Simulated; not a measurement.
# Na2MgPb: what symmetry allows forces and stress to be

```
Na Mg Pb
1.0
     5.26013    0.03388    0.00000
    -2.60073    4.57232    0.00000
     0.00000    0.00000   10.35621
Na Mg Pb
4 2 2
Direct
  0.33060 0.66940 0.57952
  0.66400 0.33600 0.07993
  0.33060 0.66940 0.92048
  0.66400 0.33600 0.42007
  0.00402 0.99598 0.25000
  0.00091 0.99909 0.75000
  0.33293 0.66707 0.25000
  0.67294 0.32706 0.75000
```

These are results of an electronic-structure code, DFT PBE, scalar-relativistic, plane waves, PAW, not measurements.

Settings: cutoff 420 eV, Γ-centred mesh 8×8×4 on the computed 8-atom cell, Gaussian smearing of 0.10 eV; no spin polarisation.

This distorted cell has space group Amm2, with 4 operations.

**Question.** Without a calculation: in which directions can each atom feel a force?

**Answer.** A force must be left unchanged by every operation that keeps its atom in place, so it lies in the space that those operations leave fixed. Atoms that the group maps onto each other feel forces of one size.
```json
{"atom": "Na1", "site symmetry": ".m.", "operations at the site": "2", "equivalent to atom": "1", "allowed force (Cartesian)": "in the plane normal to (0.50, 0.87, 0.00)"}
{"atom": "Na2", "site symmetry": ".m.", "operations at the site": "2", "equivalent to atom": "2", "allowed force (Cartesian)": "in the plane normal to (0.50, 0.87, 0.00)"}
{"atom": "Na3", "site symmetry": ".m.", "operations at the site": "2", "equivalent to atom": "1", "allowed force (Cartesian)": "in the plane normal to (0.50, 0.87, 0.00)"}
{"atom": "Na4", "site symmetry": ".m.", "operations at the site": "2", "equivalent to atom": "2", "allowed force (Cartesian)": "in the plane normal to (0.50, 0.87, 0.00)"}
{"atom": "Mg5", "site symmetry": "mm2", "operations at the site": "4", "equivalent to atom": "5", "allowed force (Cartesian)": "along (0.87, -0.50, 0.00)"}
{"atom": "Mg6", "site symmetry": "mm2", "operations at the site": "4", "equivalent to atom": "6", "allowed force (Cartesian)": "along (0.87, -0.50, 0.00)"}
{"atom": "Pb7", "site symmetry": "mm2", "operations at the site": "4", "equivalent to atom": "7", "allowed force (Cartesian)": "along (0.87, -0.50, 0.00)"}
{"atom": "Pb8", "site symmetry": "mm2", "operations at the site": "4", "equivalent to atom": "8", "allowed force (Cartesian)": "along (0.87, -0.50, 0.00)"}
```

That leaves 8 independent force components of 24, tied by 1 condition that the forces sum to zero, so 7 remain. A relaxation in this cell that keeps the symmetry moves the atoms in these directions alone.

**Question.** And the stress tensor?

**Answer.** It must be invariant under the point group, which leaves 3 independent components: yz, xz vanish. Further linear relations between components hold in this frame.

**Question.** Do the computed values obey this?

**Answer.** Yes. Forces (eV/Å):
```
Na1  0.027 -0.016  0.006
Na2  0.030 -0.017  0.000
Na3  0.027 -0.016 -0.006
Na4  0.030 -0.017  0.000
Mg5 -0.114  0.066  0.000
Mg6  0.076 -0.044  0.000
Pb7  0.084 -0.048  0.000
Pb8 -0.160  0.092  0.000
```

Stress (GPa, compression positive, xx yy zz yz xz xy): -1.18 -1.49 -0.55 0.00 0.00 -0.27. The program imposes the same operations on density, forces and stress, so this confirms the analysis and is no independent test of the calculation.

Spin–orbit coupling is left out, which can shift energies with elements as heavy as these.

Time and hardware: the PBE single point behind this (8 atoms in its input) took 70 s on one thread (processor not recorded). The program was a development build.
